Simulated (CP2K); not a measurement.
BaFeO3 under changes of volume

One of the cells (12.993 Å³/atom); the others are scaled copies at fixed shape and fractional positions:

```
Ba Fe O
1.0
     4.02000    0.00000    0.00000
     0.00000    4.02000    0.00000
     0.00000    0.00000    4.02000
Ba Fe O
1 1 3
Direct
  0.00000 0.00000 0.00000
  0.50000 0.50000 0.50000
  0.50000 0.00000 0.50000
  0.00000 0.50000 0.50000
  0.50000 0.50000 0.00000
```

```yaml
Program: CP2K 2026.2
Functional: LDA
Potentials_or_basis: GTH_POTENTIALS Ba GTH-PADE-q10, Fe GTH-PADE-q16, O GTH-PADE-q6; TZVP-MOLOPT-PBE-GTH basis
Density_cutoff: 8163 eV
k_mesh: 7 × 7 × 7
Occupations: fermi-dirac, width 0.05 eV
Spin: collinear spin, ferromagnetic start
Starting_moments: "[0.0, 3.0, 0.0, 0.0, 0.0] μB"
```

| volume (Å³/atom) | energy over the lowest point (meV/atom) | pressure (GPa) | moment (μB per cell) |
| --- | --- | --- | --- |
| 12.213 | 0.00 | -8.3 | 3.85 |
| 12.473 | 15.66 | -11.1 | 3.86 |
| 12.733 | 35.61 | -13.5 | 3.87 |
| 12.993 | 59.38 | -15.7 | 3.88 |
| 13.253 | 86.51 | -17.5 | 3.90 |
| 13.513 | ? | ? | ? |
| 13.773 | 149.03 | -20.5 | 3.96 |

Task: What does the run at 13.513 Å³/atom give?

Result: Energy over the lowest point 116.61 meV/atom; pressure -19.1 GPa; moment 3.92 μB per cell.

Worked out: A Birch-Murnaghan fit of order 3 (a polynomial in V^(-2/3)) to the other rows has no minimum within the range. It gives 116.50 meV/atom at 13.513 Å³/atom, against the run's 116.61, and -dE/dV = -19.3 GPa, against -19.1. A parabola through the other rows of the moment, of slope 0.108 μB per Å³/atom there, gives 3.93 μB, against the run's 3.92.

Energies are extrapolated to zero smearing.

Caveats: the basis of atomic orbitals isn't converged, which shifts pressures, moduli and gaps; a cell with one magnetic atom can't hold antiferromagnetic order, which such compounds often take.

Time and hardware: 6 of the runs behind this (LDA single point; inputs of 5 atoms) took 5.4 to 10 min of wall time each (median 9.5 min), on 2 MPI ranks of Intel Xeon Platinum 8259CL (Skylake/Cascade Lake). Launch command: `OMP_NUM_THREADS=1 mpirun -n 2 cp2k.psmp -i bafeo3_eos.inp -o bafeo3_eos.out`. The hosts were shared, so the times are rough.
